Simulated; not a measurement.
# TiNi (P2_1/m): further runs

One crystal, TiNi, is run at these levels: PBEsol; tasks: single point.

Program: an electronic-structure code. These are calculated values, not measurements. Logs are shortened: lines on timing, memory, paths and dates and some standing lists are left out, and cuts for length are marked.

## (1) The structure

It takes space group P2_1/m (No. 11, monoclinic). Conventional cell: a = 2.884 Å, b = 4.106 Å, c = 4.667 Å, α = 90.00°, β = 97.94°, γ = 90.00°. Around Ni (site symmetry m) lie 7 Ti at 2.51 to 2.62 Å and 4 Ni at 2.61 to 2.88 Å. Around Ti (site symmetry m) lie 7 Ni at 2.51 to 2.62 Å and 2 Ti at 2.88 Å.

## (2) Single point, PBEsol

input.yaml reads:

```yaml
crystal:
  lattice:
    - [2.8837, 0.0, 0.0]
    - [0.0, 4.1062, 0.0]
    - [-0.6445746915, 0.0, 4.6226773873]
  atoms:
    - { symbol: Ni, position: [0.0387, 0.75, 0.1748] }
    - { symbol: Ni, position: [0.9613, 0.25, 0.8252] }
    - { symbol: Ti, position: [0.5887, 0.25, 0.2816] }
    - { symbol: Ti, position: [0.4113, 0.75, 0.7184] }
hamiltonian:
  xc: pbesol
  pseudopotentials: { kind: paw }
kpoints:
  mp_grid: { grid: [9, 7, 6] }
scf:
  occupations: { method: fermi_dirac, width: 0.05 }
output:
  forces: true
  stress: true
  eigenvalues: true
```

Potentials or basis: built-in PAW.

Run with:

```sh
$ dft run input.yaml --threads 2 --pin off --max-ram 5632MiB --backend cpu --events-out ev --progress --plain --runs-dir out
```

The program printed:

```text
Warning: RAYON_NUM_THREADS=2 ignored (pool sized by the plan → 2); use --threads N
Engine: dft, x86_64-unknown-linux-gnu
Pseudopotentials: kind: paw
Pseudopotential: Ni, paw, valence charge 18, recommended cutoff 420 eV (normal), Ni.paw
Pseudopotential: Ti, paw, valence charge 12, recommended cutoff 420 eV (normal), Ti.paw
Functional definition: PBEsol
  exchange = pbesol_x
  correlation = pbesol_c
Crystal: 4 atoms, lattice volume = 54.737 Å³
Basis set: ecut = 420 eV, 1059 PW (Γ), exchange–correlation on 40×60×64 points (8 copies of the dense FFT grid, shifted against one another)
Bands: 36, of which v1, the nominal top of the filled ones, is band 30 counted from 1 (29 counted from 0)
Symmetry: 4 space group operations
Space group: P21/m (ITA 11), of the structure as read, at distance tolerance 3.8e-5 Å
k-points: 112 of 378
Non-local potential: Ni, projectors of the file, l = 0: 3, l = 1: 2, l = 2: 3, l = 3: 1
Non-local potential: Ti, projectors of the file, l = 0: 3, l = 1: 2, l = 2: 3, l = 3: 1
PAW form: soft (Blöchl's): semilocal exchange-correlation on the pseudo side does not see the compensation charge
PAW frozen core: Ni, regenerated for the run's functional, and the local potential with it (the file was generated under x = pbe(κ = 0.804, μ = 0.2195149727645171), c = pbe(β = 0.06672455060314922))
PAW frozen core: Ti, regenerated for the run's functional, and the local potential with it (the file was generated under x = pbe(κ = 0.804, μ = 0.2195149727645171), c = pbe(β = 0.06672455060314922))
PAW one-centre angular grid: Ni, 590 points (default); XC on 64 Gauss nodes
PAW one-centre angular grid: Ti, 590 points (default); XC on 64 Gauss nodes
Initial density: superposition of atomic densities (neutral atoms: chi_scale 0, normalization atom), corrected by the library's trained network
Initial wavefunctions: pseudopotential atomic-orbital guess
Functional: x = pbesol(κ = 0.804, μ = 0.12345679012345678), c = pbesol(β = 0.046)
SCF iter   1: F=—  HF=-16559.390207 eV  |F-HF|=—  |Δ(HF+E_count)|=         —  Δρ=1.96e-2  dr2=1.19e-1  ethr=1.77e-3  ⟨swp⟩=3.7  Hψ=12300  notcnv=0
preconditioner: auto → Kerker (q_TF=auto, 2.770 Å⁻¹)  [metal: Δε(μ)=0.005 eV  Ē_g=3.722 eV  σ=0.050 eV  W_gap=0.02  n_scr=20 (ndim 8)  ℏωp=26.6 eV  f_vac=0.000  D(μ)=2.95/eV (n_scr^D=30)]
SCF iter   2: F=—  HF=-16559.368237 eV  |F-HF|=—  |Δ(HF+E_count)|=   2.20e-2  Δρ=3.84e-3  dr2=7.54e-3  ethr=1.98e-4  ⟨swp⟩=2.0  Hψ=6895  notcnv=0
SCF iter   3: F=—  HF=-16559.366682 eV  |F-HF|=—  |Δ(HF+E_count)|=   1.55e-3  Δρ=1.81e-3  dr2=1.99e-3  ethr=1.26e-5  ⟨swp⟩=1.6  Hψ=4837  notcnv=0
SCF iter   4: F=—  HF=-16559.366278 eV  |F-HF|=—  |Δ(HF+E_count)|=   4.04e-4  Δρ=4.58e-4  dr2=1.71e-4  ethr=3.32e-6  ⟨swp⟩=2.0  Hψ=5635  notcnv=0
SCF iter   5: F=—  HF=-16559.366256 eV  |F-HF|=—  |Δ(HF+E_count)|=   2.13e-5  Δρ=2.33e-4  dr2=2.86e-5  ethr=2.84e-7  ⟨swp⟩=2.1  Hψ=6367  notcnv=0
SCF iter   6: F=—  HF=-16559.366257 eV  |F-HF|=—  |Δ(HF+E_count)|=   9.27e-7  Δρ=6.60e-5  dr2=1.52e-6  ethr=4.77e-8  ⟨swp⟩=2.0  Hψ=5677  notcnv=0
SCF iter   7: F=-16559.366257 eV  HF=-16559.366257 eV  |F-HF|=5.24e-8  |Δ(HF+E_count)|=   2.75e-8  Δρ=9.96e-6  dr2=6.25e-8  ethr=1.67e-10  ⟨swp⟩=3.8  Hψ=16461  notcnv=0
SCF 1 converged in 7 iterations: F = -16559.366257 eV  dr2 = 6.25e-8
SCF converged after 7 iterations
Free energy (F): -16559.366257 eV
Harris-Foulkes:  -16559.366257 eV  (|F-HF|=5.24e-8)
Internal energy: -16559.338959 eV  (E = F + TS)
E sigma→0 (E₀):  -16559.352608 eV
Entropy (-TS):   -0.027298 eV (-6.825 meV/atom)
Fermi energy:    15.715998 eV
--- Per-component energies (eV) ---
  E_band       = -928.571754
  E_kinetic    = 1111.312197
  E_local      = -9482.237980  (includes V_loc(G=0)·N_el)
  E_nonlocal   = 1283.559405
  E_hartree    = 4001.262546
  E_xc         = -364.164740
  E_vxc        = -464.059260  (∫ρ·V_xc dr)
  E_paw        = -5229.929852  (= ΣΔE_a)
  E_vpaw       = -1379.667171  (= ΣTr[D̂ρ^β])
  E_aug_tail   = 0.001184  (compensation charges beyond the density's cutoff)
  E_ewald      = -7879.815065
  E_core_change = 0.673346  (= ΣΔE_core)
  E_smearing   = -0.027298  (= −TS)
  E_closure    = 0.000000  (closes the sum)
  Σ components = -16559.366257   (vs F -16559.366257, Δ=0.00e0)
--- Forces (eV/Å), atoms counted from 1 ---
  atom   1  Ni     0.07756344     0.00000000    -0.12078839
  atom   2  Ni    -0.07756344     0.00000000     0.12078839
  atom   3  Ti    -0.04905110     0.00000000    -0.01381970
  atom   4  Ti     0.04905110     0.00000000     0.01381970
  max |Σ_I F_I| component: 1.39e-17 eV/Å
--- Stress (GPa, compression-positive) ---
       -4.344844       0.000000      -0.757480
        0.000000      -7.175165       0.000000
       -0.757479       0.000000      -5.937516
  P = ⅓ Tr σ = -5.8192 GPa (-58.192 kbar)
--- Band table (eV; the first three rows and the last of 112) ---
  k-point 0: bands = ["-87.4827", "-87.4767", "-48.0888", "-48.0484", "-48.0191", "-47.9969", "-47.9558", "-47.9503", "-41.0970", "-41.0550", "-17.5273", "-17.4990", "-17.3655", "-17.3168", "-17.2536", "-17.2503", "8.0655", "11.6021", "11.9535", "12.0545", "12.1809", "13.2653", "13.5670", "13.6142", "13.8453", "14.0996", "14.1997", "14.3424", "15.3048", "15.9104", "16.0318", "16.1122", "16.9232", "17.8534", "17.8720", "18.0915"]
  k-point 1: bands = ["-87.4826", "-87.4767", "-48.0887", "-48.0484", "-48.0190", "-47.9972", "-47.9558", "-47.9503", "-41.0949", "-41.0567", "-17.5204", "-17.4898", "-17.3726", "-17.3291", "-17.2563", "-17.2479", "8.2844", "11.5651", "11.9090", "12.1491", "12.1800", "13.2614", "13.4382", "13.6503", "13.8467", "14.0347", "14.0680", "14.2602", "15.1899", "15.8884", "16.0474", "16.0777", "16.5838", "17.8301", "17.9167", "18.0854"]
  k-point 2: bands = ["-87.4826", "-87.4768", "-48.0886", "-48.0486", "-48.0188", "-47.9977", "-47.9558", "-47.9503", "-41.0899", "-41.0608", "-17.5041", "-17.4648", "-17.3894", "-17.3607", "-17.2581", "-17.2461", "8.8967", "10.9875", "12.0528", "12.2301", "12.3974", "13.1586", "13.2521", "13.6499", "13.7247", "13.8524", "14.0102", "14.1228", "15.0651", "15.8850", "15.9505", "16.0858", "16.3351", "17.3858", "17.8333", "18.0241"]
  k-point 111: bands = ["-87.4790", "-87.4777", "-48.0757", "-48.0678", "-48.0040", "-48.0005", "-47.9737", "-47.9724", "-41.0344", "-41.0276", "-17.6401", "-17.6335", "-17.4522", "-17.4317", "-17.3388", "-17.3168", "11.5634", "11.8847", "12.4357", "12.4679", "12.9421", "13.0180", "13.2466", "13.3300", "13.6045", "13.8343", "14.5188", "14.5669", "15.2491", "15.3291", "15.6626", "16.0749", "16.6452", "17.0506", "18.0652", "18.2630"]
```

It took 11 s on 2 threads of Intel Xeon at 2.50GHz (Skylake/Cascade Lake), shared host; peak memory 0.49 GiB.

Results:

| Quantity | Value |
| --- | --- |
| Free energy | -16559.3663 eV |
| Pressure | -5.8 GPa |
| Largest force | 0.144 eV/Å |
| Band gap on the k mesh | none (metal or under the smearing width) |

Forces on the atoms (eV/Å):
```
Ni   0.078  0.000 -0.121
Ni  -0.078  0.000  0.121
Ti  -0.049  0.000 -0.014
Ti   0.049  0.000  0.014
```

Caveat: the PAW data sets come from PBE, with cores solved anew for the run's functional, which leaves a small shift of forces and pressure. Spin polarisation is off, so any magnetic state and its effect on volume and gap are missing.

## (3) Single point, PBEsol, collinear spin, ferromagnetic start

input.yaml reads:

```yaml
crystal:
  lattice:
    - [2.8837, 0.0, 0.0]
    - [0.0, 4.1062, 0.0]
    - [-0.6445746915, 0.0, 4.6226773873]
  atoms:
    - { symbol: Ni, position: [0.0387, 0.75, 0.1748], spin: 1.0 }
    - { symbol: Ni, position: [0.9613, 0.25, 0.8252], spin: 1.0 }
    - { symbol: Ti, position: [0.5887, 0.25, 0.2816], spin: 1.0 }
    - { symbol: Ti, position: [0.4113, 0.75, 0.7184], spin: 1.0 }
hamiltonian:
  xc: pbesol
  pseudopotentials: { kind: paw }
magnetization:
  spin_polarized: true
kpoints:
  mp_grid: { grid: [9, 7, 6] }
scf:
  occupations: { method: fermi_dirac, width: 0.05 }
output:
  forces: true
  stress: true
  eigenvalues: true
```

Potentials or basis: built-in PAW.

Run with:

```sh
$ dft run input.yaml --threads 2 --pin off --max-ram 5632MiB --backend cpu --events-out ev --progress --plain --runs-dir out
```

Wall time 45 s (2 threads of Intel Xeon at 2.50GHz (Skylake/Cascade Lake), shared host); peak memory 0.71 GiB.

Results (log left out):

```yaml
Free_energy: -16559.3663 eV
Pressure: -5.8 GPa
Largest_force: 0.143 eV/Å
Band_gap_on_the_k_mesh: none (metal or under the smearing width)
Net_moment: 0.00 μB per cell
Absolute_moment: 0.00 μB per cell
```

Forces on the atoms (eV/Å):
```
Ni   0.078  0.000 -0.121
Ni  -0.078  0.000  0.121
Ti  -0.049  0.000 -0.014
Ti   0.049  0.000  0.014
```

Stress tensor (GPa, compression positive):
```
-4.34  0.00 -0.76
 0.00 -7.17  0.00
-0.76  0.00 -5.94
```

Levels at points of the mesh, in eV from the Fermi level:
Spin up:
| k point | band 27 | band 28 | band 29 | band 30 | band 31 | band 32 | band 33 | band 34 |
| --- | --- | --- | --- | --- | --- | --- | --- | --- |
| (0.00, 0.00, 0.00) | -1.52 | -1.37 | -0.41 | 0.19 | 0.32 | 0.40 | 1.21 | 2.14 |
| (0.00, 0.00, -0.50) | -1.71 | -1.64 | -0.70 | 0.16 | 0.19 | 0.39 | 0.58 | 1.40 |
Spin down:
| k point | band 28 | band 29 | band 30 | band 31 | band 32 | band 33 |
| --- | --- | --- | --- | --- | --- | --- |
| (0.00, 0.00, 0.00) | -1.37 | -0.41 | 0.19 | 0.32 | 0.40 | 1.21 |
| (0.00, 0.00, -0.50) | -1.64 | -0.70 | 0.16 | 0.19 | 0.39 | 0.58 |

Caveat: the PAW data sets come from PBE, with cores solved anew for the run's functional, which leaves a small shift of forces and pressure; the starting moments weren't kept.

## (4) Single point, PBEsol, collinear spin, antiferromagnetic start

input.yaml: that of step 3 with these lines changed.

```diff
@@ -7,5 +7,5 @@
     - { symbol: Ni, position: [0.0387, 0.75, 0.1748], spin: 1.0 }
-    - { symbol: Ni, position: [0.9613, 0.25, 0.8252], spin: 1.0 }
+    - { symbol: Ni, position: [0.9613, 0.25, 0.8252], spin: -1.0 }
     - { symbol: Ti, position: [0.5887, 0.25, 0.2816], spin: 1.0 }
-    - { symbol: Ti, position: [0.4113, 0.75, 0.7184], spin: 1.0 }
+    - { symbol: Ti, position: [0.4113, 0.75, 0.7184], spin: -1.0 }
 hamiltonian:
```

Run with:

```sh
$ dft run input.yaml --threads 2 --pin off --max-ram 5632MiB --backend cpu --events-out ev --progress --plain --runs-dir out
```

Wall time 3.5 min (2 threads of Intel Xeon at 2.50GHz (Skylake/Cascade Lake), shared host); peak memory 0.79 GiB.

The run converged. Its results:

| Quantity | Value |
| --- | --- |
| Free energy | -16559.3663 eV |
| Pressure | -5.8 GPa |
| Largest force | 0.143 eV/Å |
| Band gap on the k mesh | none (metal or under the smearing width) |
| Net moment | 0.00 μB per cell |
| Absolute moment | 0.00 μB per cell |

Forces in eV/Å, atoms in the order of the input:
```
Ni   0.078  0.000 -0.121
Ni  -0.078  0.000  0.121
Ti  -0.049  0.000 -0.014
Ti   0.049  0.000  0.014
```

Stress tensor (GPa, compression positive):
```
-4.34  0.00 -0.76
 0.00 -7.17  0.00
-0.76  0.00 -5.94
```

Levels at points of the mesh, in eV from the Fermi level:
Spin up:
| k point | band 26 | band 27 | band 28 | band 29 | band 30 | band 31 | band 32 | band 33 | band 34 | band 35 |
| --- | --- | --- | --- | --- | --- | --- | --- | --- | --- | --- |
| (0.00, 0.00, 0.00) | -1.62 | -1.52 | -1.37 | -0.41 | 0.19 | 0.32 | 0.40 | 1.21 | 2.14 | 2.16 |
| (0.00, 0.00, -0.50) | -1.86 | -1.71 | -1.64 | -0.70 | 0.16 | 0.19 | 0.39 | 0.58 | 1.40 | 2.12 |
Spin down:
```csv
k point,band 28,band 29,band 30,band 31,band 32,band 33
"(0.00, 0.00, 0.00)",-1.37,-0.41,0.19,0.32,0.40,1.21
"(0.00, 0.00, -0.50)",-1.64,-0.70,0.16,0.19,0.39,0.58
```

Caveat: the PAW data sets come from PBE, with cores solved anew for the run's functional, which leaves a small shift of forces and pressure; the starting moments weren't kept.

## (5) Summary

```tsv
spin	gap on the mesh (eV)	pressure (GPa)	moment (μB)	largest force (eV/Å)
off	none	-5.8	-	0.14
collinear, ferromagnetic start	none	-5.8	0.00	0.14
collinear, antiferromagnetic start	none	-5.8	0.00	0.14
```

Alike in all rows: task single point; level PBEsol; potentials or basis built-in PAW; cell as given; k mesh 9 × 7 × 6; cutoff (eV) 420; smearing fermi-dirac 0.05 eV.

Every run on the cell as given and a fine mesh finds a metal.

Caveats: the PAW data sets come from PBE, with cores solved anew for the run's functional, which leaves a small shift of forces and pressure; the starting moments weren't kept (some runs).

Total energies depend on the potentials used, so only differences within one code and one set of settings carry meaning.
